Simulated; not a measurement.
Write the native input for the program that does the following.

```
Task                : single point
Functional          : PBE0
Potentials or basis : built-in PAW
Cutoff              : 420 eV (not typed: the program's choice for these potentials)
k mesh              : 8 × 8 × 8
Occupations         : fermi-dirac, width 0.05 eV
Spin                : no spin polarisation
```

The system is Ge2Mo.

```
CELL_PARAMETERS angstrom
-1.66010 1.66010 4.09319
1.66010 -1.66010 4.09319
1.66010 1.66010 -4.09319
ATOMIC_POSITIONS crystal
Mo 0.00000 0.00000 0.00000
Ge 0.33833 0.33833 0.00000
Ge 0.66167 0.66167 0.00000
```

The cell comes from a database or a generator and needn't be the stable form of this composition.

One way to write it, as run:

input

```
crystal:
  lattice:
    - [-1.6600964644, 1.6600964644, 4.0931896642]
    - [1.6600964644, -1.6600964644, 4.0931896642]
    - [1.6600964644, 1.6600964644, -4.0931896642]
  atoms:
    - { symbol: Mo, position: [0.0, 0.0, 0.0] }
    - { symbol: Ge, position: [0.33832571, 0.33832571, 0.0] }
    - { symbol: Ge, position: [0.66167429, 0.66167429, 0.0] }
hamiltonian:
  xc: pbe0
  pseudopotentials: { kind: paw }
kpoints:
  mp_grid: { grid: [8, 8, 8] }
scf:
  occupations: { method: fermi_dirac, width: 0.05 }
output:
  forces: true
  stress: true
  eigenvalues: true
```

Results of the run:

- Pressure: -3.0 GPa
- Largest force: 0.074 eV/Å
- Band gap on the k mesh: none (metal or under the smearing width)

Caveat: the PAW data sets come from PBE, with cores solved anew for the run's functional, which leaves a small shift of forces and pressure; the thresholds are loose for stress.

Wall time 76 s on 1 × NVIDIA H100 80GB HBM3 with 2 threads of AMD EPYC 7R13 Processor (Zen 3), with other jobs on the host, peak memory 5 GiB.
